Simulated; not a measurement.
# Sn on a Ga site in GaP

All numbers are calculated (PBE, collinear spin where a state has unpaired electrons to hold, no spin-orbit coupling; PAW set soft_2, 420 eV, k-mesh 2×2×2 shifted by half a step), not measured.

The relaxed host crystal (Kohn–Sham gap 1.58 eV over the whole zone):

```
Ga P
1.0
     0.00000    2.75256    2.75256
     2.75256    0.00000    2.75256
     2.75256    2.75256    0.00000
Ga P
1 1
Direct
  0.00000 0.00000 0.00000
  0.25000 0.25000 0.25000
```

Supercell of 32 atoms, rows of the matrix [[3,-1,-1],[-1,3,-1],[-1,-1,3]] times the cell vectors; Sn on a Ga site at (0.000, 0.000, 0.000) in fractions of the cell above. Atoms are relaxed at the host's cell; charged cells sit in a uniform background.

Distances from the Sn atom (Å), by shell of the perfect crystal:

| shell | perfect crystal | charge +1 | charge 0 |
| --- | --- | --- | --- |
| 4 P | 2.38 | 2.51 | 2.52 |

```csv
charge,moment of the cell (μB),moment on Sn (μB),gap of the cell on the mesh (eV),carriers
+1,0.00,0.00,2.26,none in the bands
0,0.38,0.01,0.00,in a band of the host or near its edge
```

On this mesh the host's own supercell has a gap of 2.30 eV.

What do these numbers say about the valence and the carriers?

At charge 0 a carrier lies in a band of the host or at its edge (levels aligned by the semicore states), so it isn't shown to be bound to the defect (semilocal functionals spread carriers too far and can miss a bound one), and no level is taken from that state.

No formation energy is given for the neutral state, since the neutral cell holds a carrier in a band.

No transition between neighbouring charges can be given. Lowest charge for a Fermi level at the valence band top: +1, at mid gap: +1 (among the charges +1, 0). With the Fermi level at the valence band top the state +1 costs 0.50 eV, and 1.29 eV with the Fermi level at mid gap, which lies 0.79 eV above the valence band top; atoms are taken from and to the elements' standard states.

Relaxed cell at charge +1:

```
GaP Sn_Ga charge 1
1.0
    -5.5051    5.5051    5.5051
     5.5051   -5.5051    5.5051
     5.5051    5.5051   -5.5051
Sn Ga P
1 15 16
Direct
  0.5000 0.5000 0.0000
  0.5000 0.7545 0.7492
  0.5000 0.0000 0.5000
  0.7545 0.2492 0.0000
  0.5000 0.2492 0.2545
  0.7545 0.5000 0.7492
  0.7508 0.7508 0.5053
  0.0000 0.0000 0.0000
  0.7508 0.0053 0.2508
  0.9947 0.2455 0.7455
  0.0000 0.5000 0.5000
  0.2492 0.7545 0.0000
  0.0053 0.7508 0.2508
  0.2455 0.9947 0.7455
  0.2455 0.2455 0.4947
  0.2492 0.5000 0.2545
  0.2364 0.5000 0.0000
  0.2492 0.7487 0.7492
  0.2513 0.0005 0.5005
  0.5000 0.2364 0.0000
  0.2492 0.2492 0.2487
  0.5000 0.5000 0.7364
  0.5000 0.7508 0.4995
  0.7508 0.9995 0.0000
  0.5000 0.9995 0.2508
  0.7487 0.2492 0.7492
  0.7508 0.5000 0.4995
  0.9995 0.7508 0.0000
  0.7636 0.7636 0.2636
  0.0005 0.0005 0.7513
  0.0005 0.2513 0.5005
  0.9995 0.5000 0.2508
```

Caveats: semilocal functionals make gaps too small, which shifts levels too; small supercell, so energies and levels can be off by tenths of an eV; the atoms kept the symmetry of the start, so a distorted state could lie lower; the program doubts the potential alignment, as is usual in cells this small.

Time and hardware: 6 of the runs behind this took 1.4 to 72 s of wall time each (median 9.2 s), on 8 threads of Arm Neoverse V1. For example: PBE cell relaxation (2 atoms), 2.1 s; PBE phonon run, 7.7 s; PBE single point (32 atoms), 11 s; PBE relaxation (2 runs, 32 atoms), 21 to 72 s each. Launch command: `dft run input.yaml --threads 8 --pin off --max-ram 16384MiB --backend cpu --events-out ev --progress --plain --runs-dir out`. This isn't a like-for-like benchmark. The machines were shared, so the times are rough. The program was a development build.
